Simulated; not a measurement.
Runs of the program on CuPd. It takes space group R-3m (No. 166, trigonal). Conventional cell: a = 2.709 Å, b = 2.709 Å, c = 12.657 Å, α = 90.00°, β = 90.00°, γ = 120.00°. Around Pd (site symmetry -3m) lie 6 Cu at 2.63 Å and 6 Pd at 2.71 Å. Cu (site symmetry -3m) is surrounded by 6 Pd at 2.63 Å and 6 Cu at 2.71 Å. The cell comes from a database or a generator and needn't be the stable form of this composition.

| task | level | cell | k mesh | cutoff (eV) | mesh quality | gap on the mesh (eV) | pressure (GPa) | V0 of scaled cells (Å³/atom) | relaxed volume (Å³/atom) | B0 (GPa) |
| --- | --- | --- | --- | --- | --- | --- | --- | --- | --- | --- |
| relaxation of cell and atoms | r2SCAN+rVV10 | relaxed | 11 × 11 × 11 | 500 | not flagged | none | 0.0 | - | 13.18 | - |
| equation of state | HSE06 | as given | 8 × 8 × 8 | 420 | not flagged | - | - | 13.64 | - | 151 |
| single point | PBEsol0 | as given | 6 × 6 × 6 | 420 | coarse | none | - | - | - | - |
| equation of state | r2SCAN | as given | 11 × 11 × 11 | 500 | not flagged | - | - | 13.36 | - | (c) |
| relaxation of cell and atoms | r2SCAN+D4 | relaxed | 11 × 11 × 11 | 500 | not flagged | none | 0.0 | - | (a) | - |
| relaxation of cell and atoms | r2SCAN+D3(BJ)+ATM | relaxed | 11 × 11 × 11 | 500 | not flagged | none | 0.0 | - | 13.25 | - |
| equation of state | PBEsol | as given | 11 × 11 × 11 | 420 | not flagged | - | - | (b) | - | 186 |
| equation of state | LDA | as given | 11 × 11 × 11 | 420 | not flagged | - | - | (d) | - | 208 |

Alike in all rows: potentials or basis built-in PAW; no spin polarisation; smearing fermi-dirac 0.05 eV.

Q: Estimate the missing entries.

A: (a) 13.22; (b) 13.10; (c) 173; (d) 12.69.

Caveats: some runs use coarse meshes; the PAW data sets come from PBE, with cores solved anew for the run's functional, which leaves a small shift of forces and pressure; the cell was scaled at fixed shape and fractional positions, which overstates the stiffness of a crystal with free parameters, most of all of layers and chains (some runs); the plane-wave basis is chosen anew once the cell has moved, so the energies of steps on either side of that aren't comparable (some runs); pairwise dispersion overbinds metals, which lowers pressure and volume (some runs).

A k mesh can miss the band edges, and the runs leave out spin-orbit coupling on Pd.

A gap of «none» marks a metal or a gap under the smearing width.

Not every run made on this cell is shown here.

Time and hardware: 8 timed runs behind this (inputs of 2 atoms) took 38 s to 3.9 min of wall time each (median 44 s), on 1 to 2 threads of various AMD EPYC, Arm Neoverse and Intel Xeon processors. Of these: r2SCAN+D4 cell relaxation, 38 s on 2 threads; PBEsol equation of state, 44 s on one thread; LDA equation of state, 45 s on one thread; PBEsol0 single point, 57 s on 2 threads; r2SCAN equation of state, 81 s on one thread; HSE06 equation of state, 3.9 min on 2 threads. Each time covers all that its run computed. The hosts were shared, so the times are rough. The program was a development build.
